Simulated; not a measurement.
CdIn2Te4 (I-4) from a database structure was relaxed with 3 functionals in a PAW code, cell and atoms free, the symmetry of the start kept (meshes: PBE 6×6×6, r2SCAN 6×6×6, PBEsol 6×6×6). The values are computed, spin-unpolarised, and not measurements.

The r2SCAN result:
```yaml
crystal:
  lattice:
    - [-3.17876, 3.17876, 6.28911]
    - [3.17876, -3.17876, 6.28911]
    - [3.17876, 3.17876, -6.28911]
  atoms:
    - { symbol: Cd, position: [0.00000, 0.00000, 0.00000] }
    - { symbol: In, position: [0.50000, 0.50000, 0.00000] }
    - { symbol: In, position: [0.25000, 0.75000, 0.50000] }
    - { symbol: Te, position: [0.40913, 0.90426, 0.04106] }
    - { symbol: Te, position: [0.09574, 0.13680, 0.50486] }
    - { symbol: Te, position: [0.63193, 0.59087, 0.49514] }
    - { symbol: Te, position: [0.86320, 0.36807, 0.95894] }
```

Space group I-4 (No. 82), tetragonal; conventional cell a = 6.358 Å, c = 12.578 Å, 36.31 Å³ an atom. Cd has 4 Te at 2.85 Å; In has 4 Te at 2.81 Å; In has 4 Te at 2.82 Å; Te has 2 In at 2.81–2.82 Å and 1 Cd at 2.85 Å.

**Question.** Order the functionals by the relaxed volume, smallest first.
A. PBE
B. r2SCAN
C. PBEsol

**Answer.** C (34.51 Å³/atom), B (36.31 Å³/atom), A (37.23 Å³/atom).

**Question.** What lattice does PBEsol give?

**Answer.** a = 6.241 Å, c = 12.404 Å; the volume differs by -5.0 % from r2SCAN's. Around Cd lie 4 Te at 2.82 Å; around In lie 4 Te at 2.80 Å; around In lie 4 Te at 2.82 Å (further sites aren't listed).

**Question.** What lattice does PBE give?

**Answer.** a = 6.407 Å, c = 12.699 Å; the volume differs by +2.5 % from r2SCAN's. Cd has 4 Te at 2.88 Å; In has 4 Te at 2.85 Å (further sites aren't listed).

**Question.** Held at the r2SCAN cell, what mean stress does PBE find, and does its sign point to its own minimum?

**Answer.** Yes. PBE +1.15 GPa, and its relaxed volume is +2.5 % from r2SCAN's. Compression counts positive, so a positive stress asks for a larger cell.

Wall time of the runs with 7 atoms in the input: PBE band structure, 63 s; PBEsol relaxation, 1.8 min; PBE relaxation, 2 min; r2SCAN relaxation, 4.4 min. They ran on 2 threads of AMD EPYC 7R13 (Zen 3). Launch command: `dft run input.yaml --threads 2 --pin off --max-ram 29491MiB --backend cpu --events-out ev --progress --plain --runs-dir out`. The times give a sense of scale, and aren't a controlled comparison. The hosts were shared with other jobs. The program was a development build.
